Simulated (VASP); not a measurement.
Input of a VASP 6.6.1 run:

File INCAR:

```
SYSTEM = Ta2C
PREC = Accurate ; ENCUT = 520
EDIFF = 1E-6 ; ISMEAR = 0
SIGMA = 0.1 ; LREAL = .FALSE.
LASPH = .TRUE. ; NELM = 100
ALGO = Normal ; ISIF = 2
LWAVE = .FALSE. ; LCHARG = .FALSE.
GGA = PE ; NBANDS = 20
```

The input KPOINTS:

```
regular mesh
0
G
  6 6 4
  0 0 0
```

The input POSCAR:

```
Ta2C
1.0
    3.1059007354      0.0000000000      0.0000000000
   -1.5529503677      2.6897889385      0.0000000000
    0.0000000000      0.0000000000      4.9464000000
Ta C
2 1
Direct
    0.3333333333      0.6666666667      0.2520100000
    0.6666666667      0.3333333333      0.7479900000
    0.0000000000      0.0000000000      0.0000000000
```

Potentials or basis: VASP PAW PBE potentials, release 64 (Ta_pv, C).

Run with:

```bash
$ cat potpaw_PBE.64/Ta_pv/POTCAR potpaw_PBE.64/C/POTCAR > POTCAR
$ mpirun -np 1 vasp_std > vasp.out
```

What does it give for the largest force?

0.490 eV/Å.

What does it give for the pressure?

4.3 GPa.

Estimate the band gap on the k mesh.

none (metal or under the smearing width).

Stress tensor (GPa, compression positive):
```
4.38 0.00 0.00
0.00 4.38 0.00
0.00 0.00 4.02
```

Caveat: the k mesh is coarse (spacing up to 0.39 Å⁻¹), so the values aren't converged. The run has no spin-orbit coupling, so splittings on Ta are missing.

The PBE single point behind this (3 atoms in its input) took 7.5 s of wall time on one MPI rank of Intel Xeon 6975P-C (Granite Rapids). The host was shared with other jobs, which can slow a run.
